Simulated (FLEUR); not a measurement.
# GaS (R-3m) in FLEUR: a series of runs

Runs on GaS. Level: PBEsol. Tasks: equation of state.

Everything below comes from runs of FLEUR MaX-R8.1 (later development tree). Logs are shortened: lines on timing, memory, paths and dates and some standing lists are left out, and cuts for length are marked.

**1. The structure**

Symmetry: R-3m, No. 166, trigonal system. The conventional cell has a = 3.604 Å, b = 3.604 Å, c = 23.968 Å, α = 90.00°, β = 90.00°, γ = 120.00°. Ga (site symmetry 3m) is surrounded by 3 S at 2.34 Å and 1 Ga at 2.44 Å. S (site symmetry 3m) has 3 Ga at 2.34 Å as nearest neighbours.

Measurements of this composition are mostly on another form, of space group No. 194.

**2. Equation of state, PBEsol, 21.12 Å³/atom (volume scaled by 0.94)**

inp.xml reads:

```xml
<?xml version="1.0" encoding="UTF-8" standalone="no"?>
<fleurInput fleurInputVersion="0.39">
   <comment>
      GaS                                                                                                 
   </comment>
   <calculationSetup>
      <cutoffs Kmax="5.27" Gmax="16.3" GmaxXC="16.3" numbands="0"/>
      <scfLoop itmax="60" minDistance="0.00001" maxIterBroyd="15" imix="Anderson" alpha="0.05" precondParam="0.0" spinf="2.0" sdNocoIR="T"/>
      <coreElectrons ctail="T" frcor="F" kcrel="0" coretail_lmax="0"/>
      <xcFunctional name="PBEs" relativisticCorrections="F"/>
      <magnetism jspins="1"/>
      <soc l_soc="F" theta="0.0" phi="0.0" spav="F"/>
      <expertModes spex="0" secvar="F"/>
      <geometryOptimization l_f="F" forcealpha="1.0" forcemix="BFGS" epsdisp="0.00001" epsforce="0.00001"/>
      <ldaU l_linMix="F" mixParam="0.05" spinf="1.0"/>
   </calculationSetup>
   <cell>
      <bzIntegration valenceElectrons="54.0" mode="hist" fermiSmearingEnergy="0.00183747">
         <kPointListSelection listName="default-1"/>
         <!-- k-points included here -->
         <xi:include xmlns:xi="http://www.w3.org/2001/XInclude" href="kpts.xml"> </xi:include>
      </bzIntegration>
      <!-- symmetry operations included here -->
      <xi:include xmlns:xi="http://www.w3.org/2001/XInclude" href="sym.xml"> </xi:include>
      <bulkLattice scale="0.9795861087">
         <bravaisMatrix>
            <row-1>    3.4049545400882901     1.9658514201899393    15.0975993043198464</row-1>
            <row-2>   -3.4049545400882901     1.9658514201899393    15.0975993043198464</row-2>
            <row-3>    0.0000000000000000    -3.9317028405688514    15.0975993043198464</row-3>
         </bravaisMatrix>
      </bulkLattice>
   </cell>
   <atomSpecies>
      <species name="Gallium (Ga)" element="Ga" atomicNumber="31">
         <mtSphere radius="2.11" gridPoints="717" logIncrement="0.017"/>
         <atomicCutoffs lmax="9" lnonsphr="9"/>
         <electronConfig flipSpins="F">
            <coreConfig>(1s1/2) (2s1/2) (2p1/2) (2p3/2)</coreConfig>
            <valenceConfig>(3s1/2) (3p1/2) (3p3/2) (4s1/2) (3d3/2) (3d5/2) (4p1/2) (4p3/2)</valenceConfig>
            <stateOccupation state="(4p1/2)" spinUp="0.166667" spinDown="0.166667"/>
            <stateOccupation state="(4p3/2)" spinUp="0.333333" spinDown="0.333333"/>
         </electronConfig>
         <energyParameters s="4" p="4" d="3" f="4"/>
         <lo type="SCLO" l="0" n="3" eDeriv="0"/>
         <lo type="SCLO" l="1" n="3" eDeriv="0"/>
         <lo type="SCLO" l="1" n="3" eDeriv="1"/>
         <lo type="HELO" l="2" n="4" eDeriv="0"/>
         <lo type="HELO" l="2" n="4" eDeriv="1"/>
         <lo type="SCLO" l="3" n="4" eDeriv="2"/>
      </species>
      <species name="Sulfur (S)" element="S" atomicNumber="16">
         <mtSphere radius="1.86" gridPoints="635" logIncrement="0.018"/>
         <atomicCutoffs lmax="8" lnonsphr="8"/>
         <electronConfig flipSpins="F">
            <coreConfig>(1s1/2) (2s1/2) (2p1/2) (2p3/2)</coreConfig>
            <valenceConfig>(3s1/2) (3p1/2) (3p3/2)</valenceConfig>
            <stateOccupation state="(3p1/2)" spinUp="0.666667" spinDown="0.666667"/>
            <stateOccupation state="(3p3/2)" spinUp="1.333333" spinDown="1.333333"/>
         </electronConfig>
         <energyParameters s="3" p="3" d="3" f="4"/>
         <lo type="SCLO" l="0" n="3" eDeriv="2"/>
         <lo type="SCLO" l="1" n="3" eDeriv="2"/>
         <lo type="SCLO" l="2" n="3" eDeriv="2"/>
         <lo type="SCLO" l="3" n="4" eDeriv="2"/>
      </species>
   </atomSpecies>
   <atomGroups>
      <atomGroup species="Gallium (Ga)">
         <relPos label="                   1">.0508241900 .0508241900 .0508241900</relPos>
         <relPos label="                   2">-.0508241900 -.0508241900 -.0508241900</relPos>
         <force calculate="T" relaxXYZ="TTT"/>
      </atomGroup>
      <atomGroup species="Sulfur (S)">
         <relPos label="                   3">-.2380518700 -.2380518700 -.2380518700</relPos>
         <relPos label="                   4">.2380518700 .2380518700 .2380518700</relPos>
         <force calculate="T" relaxXYZ="TTT"/>
      </atomGroup>
   </atomGroups>
   <output dos="F" band="F" slice="F">
      <checks vchk="F" cdinf="F"/>
      <bandDOS minEnergy="-.5*Htr" maxEnergy="0.5*Htr" sigma="0.015" storeEVData="T"/>
      <vacuumDOS vacdos="F" integ="F" star="F" nstars="0" locx1="0.0" locy1="0.0" locx2="0.0" locy2="0.0" nstm="0" tworkf="0.0"/>
      <unfoldingBand unfoldBand="F" supercellX="1" supercellY="1" supercellZ="1"/>
      <plotting iplot="0" polar="F">
         <plot TwoD="T" vec1="  1.0  0.0  0.0" vec2="  0.0  1.0  0.0" vec3="  0.0  0.0  1.0" zero="  0.0  0.0  0.0" file="plot"/>
      </plotting>
      <chargeDensitySlicing numkpt="0" minEigenval="0.0" maxEigenval="0.0" nnne="0" pallst="F"/>
      <specialOutput eonly="F"/>
      <moessbauerParams electricFieldGradient="T" isomerShift="T" coreHyperfine="T" valenceHyperfine="T"/>
      <magneticCircularDichroism mcd="F" energyLo="-10.0" energyUp="0.0"/>
   </output>
  <!-- We include the file relax.xml here to enable relaxations (see documentation) -->
  <xi:include xmlns:xi="http://www.w3.org/2001/XInclude" href="relax.xml"> <xi:fallback/> </xi:include>
</fleurInput>
```

Potentials or basis: all-electron, FLAPW.

Run with:

```bash
inpgen -f crystal.txt -profile fastHighL
# inp.xml edited to the form shown
mpirun -n 4 fleur_MPI -pe_per_kpt 1
```

The log of the run:

```text
Welcome to FLEUR        (www.flapw.de)
      MaX-Release 8.1          (www.max-centre.eu)

 ========== k-point set info ==========
 Selected k-point list: default-1
 k-point list type: mesh
 9 x 9 x 9
 Number of k points: 85

 ------------Calculation Setup---------------------------
 Number of MPI-tasks      :            4
 Number of PE/node        :            4
 Number of OMP-threads    :            1
 Using exactly            1  PE per kpt
 k-points in parallel     :            4
 pe's per k-point         :            1
 Using exactly            1  PE per kpt
 Using exactly            1  PE per kpt
 Using exactly            1  PE per kpt
 No of k-point loops      :           21
 Info/Warning             : your k-point parallelism is not fully load-balanced
 Eigenvalue solver        :       lapack
 Number of basis functions:         1617
 Approximate size of matrices (H+S) per k-point:         0.039 GB
 --------------------------------------------------------
 Iteration:     1   Distance:       7.90898695 me/bohr^3
 Iteration:     2   Distance:       7.17230679 me/bohr^3
 Iteration:     3   Distance:       4.04877973 me/bohr^3
 Iteration:     4   Distance:       1.55899138 me/bohr^3
 Iteration:     5   Distance:       1.26124077 me/bohr^3
 Iteration:     6   Distance:       0.52637514 me/bohr^3
 Iteration:     7   Distance:       0.29604351 me/bohr^3
 Iteration:     8   Distance:       0.15063704 me/bohr^3
 Iteration:     9   Distance:       0.02201348 me/bohr^3
 Iteration:    10   Distance:       0.01822788 me/bohr^3
 Iteration:    11   Distance:       0.00230485 me/bohr^3
 Iteration:    12   Distance:       0.00181399 me/bohr^3
 Iteration:    13   Distance:       0.00039921 me/bohr^3
 Iteration:    14   Distance:       0.00019425 me/bohr^3
 Iteration:    15   Distance:       0.00006050 me/bohr^3
 Iteration:    16   Distance:       0.00005544 me/bohr^3
 Iteration:    17   Distance:       0.00003899 me/bohr^3
 Iteration:    18   Distance:       0.00000858 me/bohr^3

 ********************************************************************
 Run finished successfully
 Stop message:
   all done
 ********************************************************************
```

It took 9.3 min on 4 MPI ranks of Intel Xeon Platinum 8259CL at 2.50GHz (Skylake/Cascade Lake), shared host.

Results:

```
Free energy                                           : -127418.1600 eV
Band gap on the k mesh                                : 1.78 eV, indirect (least direct gap 1.97 eV)
Valence electrons inside the program's atomic spheres : Ga 19.12; S 3.44 (radii Ga 2.11, S 1.86 bohr)
```

Caveat: an odd mesh through Γ misses points on the zone boundary, where band edges often lie.

**3. Equation of state, PBEsol, 21.56 Å³/atom (volume scaled by 0.96)**

Changes to inp.xml since step 2:

```diff
@@ -24,3 +24,3 @@
       <xi:include xmlns:xi="http://www.w3.org/2001/XInclude" href="sym.xml"> </xi:include>
-      <bulkLattice scale="0.9795861087">
+      <bulkLattice scale="0.9864848297">
          <bravaisMatrix>
```

Potentials or basis: all-electron, FLAPW.

Run with:

```bash
inpgen -f crystal.txt -profile fastHighL
# inp.xml edited to the form shown
mpirun -n 4 fleur_MPI -pe_per_kpt 1
```

Run time: 9 min. Hardware: 4 MPI ranks of Intel Xeon Platinum 8259CL at 2.50GHz (Skylake/Cascade Lake), shared host.

The run converged. Its results:

```yaml
Free_energy: -127418.1964 eV
Band_gap_on_the_k_mesh: 1.80 eV, indirect (least direct gap 1.85 eV)
Valence_electrons_inside_the_program's_atomic_spheres: Ga 19.10; S 3.43 (radii Ga 2.11, S 1.86 bohr)
```

Caveat: an odd mesh through Γ misses points on the zone boundary, where band edges often lie.

**4. Equation of state, PBEsol, 22.01 Å³/atom (volume scaled by 0.98)**

Changes to inp.xml since step 3:

```diff
@@ -24,3 +24,3 @@
       <xi:include xmlns:xi="http://www.w3.org/2001/XInclude" href="sym.xml"> </xi:include>
-      <bulkLattice scale="0.9864848297">
+      <bulkLattice scale="0.9932883884">
          <bravaisMatrix>
```

Run with:

```bash
inpgen -f crystal.txt -profile fastHighL
# inp.xml edited to the form shown
mpirun -n 4 fleur_MPI -pe_per_kpt 1
```

Run time: 14 min. Hardware: 4 MPI ranks of Intel Xeon Platinum 8259CL at 2.50GHz (Skylake/Cascade Lake), shared host.

It converged, with:

```
Free energy                                           : -127418.2144 eV
Band gap on the k mesh                                : 1.74 eV, direct
Valence electrons inside the program's atomic spheres : Ga 19.09; S 3.42 (radii Ga 2.11, S 1.86 bohr)
```

Caveat: an odd mesh through Γ misses points on the zone boundary, where band edges often lie.

**5. Equation of state, PBEsol, 22.46 Å³/atom**

Changes to inp.xml since step 4:

```diff
@@ -24,3 +24,3 @@
       <xi:include xmlns:xi="http://www.w3.org/2001/XInclude" href="sym.xml"> </xi:include>
-      <bulkLattice scale="0.9932883884">
+      <bulkLattice scale="1.0000000000">
          <bravaisMatrix>
```

Run with:

```bash
inpgen -f crystal.txt -profile fastHighL
# inp.xml edited to the form shown
mpirun -n 4 fleur_MPI -pe_per_kpt 1
```

Wall time 15 min (4 MPI ranks of Intel Xeon Platinum 8259CL at 2.50GHz (Skylake/Cascade Lake), shared host).

It converged, with:

```yaml
Free_energy: -127418.2161 eV
Band_gap_on_the_k_mesh: 1.64 eV, direct
Valence_electrons_inside_the_program's_atomic_spheres: Ga 19.07; S 3.41 (radii Ga 2.11, S 1.86 bohr)
```

Caveat: an odd mesh through Γ misses points on the zone boundary, where band edges often lie.

**6. Equation of state, PBEsol, 22.91 Å³/atom (volume scaled by 1.02)**

Changes to inp.xml since step 5:

```diff
@@ -24,3 +24,3 @@
       <xi:include xmlns:xi="http://www.w3.org/2001/XInclude" href="sym.xml"> </xi:include>
-      <bulkLattice scale="1.0000000000">
+      <bulkLattice scale="1.0066227096">
          <bravaisMatrix>
```

Potentials or basis: all-electron, FLAPW.

Run with:

```bash
inpgen -f crystal.txt -profile fastHighL
# inp.xml edited to the form shown
mpirun -n 4 fleur_MPI -pe_per_kpt 1
```

Wall time 15 min (4 MPI ranks of Intel Xeon Platinum 8259CL at 2.50GHz (Skylake/Cascade Lake), shared host).

It converged, with:

- Free energy: -127418.2032 eV
- Band gap on the k mesh: 1.54 eV, direct
- Valence electrons inside the program's atomic spheres: Ga 19.05; S 3.40 (radii Ga 2.11, S 1.86 bohr)

Caveat: an odd mesh through Γ misses points on the zone boundary, where band edges often lie.

**7. Equation of state, PBEsol**

This step only gathers the single runs of the series.

Results:

```yaml
Equilibrium_volume: 22.29 Å³/atom
Bulk_modulus_at_fixed_shape_and_positions: 68 GPa
Pressure_derivative_of_the_bulk_modulus: "4.5 (rough: it moves with the points fitted)"
```

Energy against volume, from the lowest point:
```
volume (Å³/atom)  energy (meV/atom)
          21.115              14.03
          21.564               4.95
          22.014               0.43
          22.463               0.00
          22.912               3.23
```

Caveat: the cell was scaled at fixed shape and fractional positions, which overstates the stiffness of a crystal with free parameters, most of all of layers and chains.
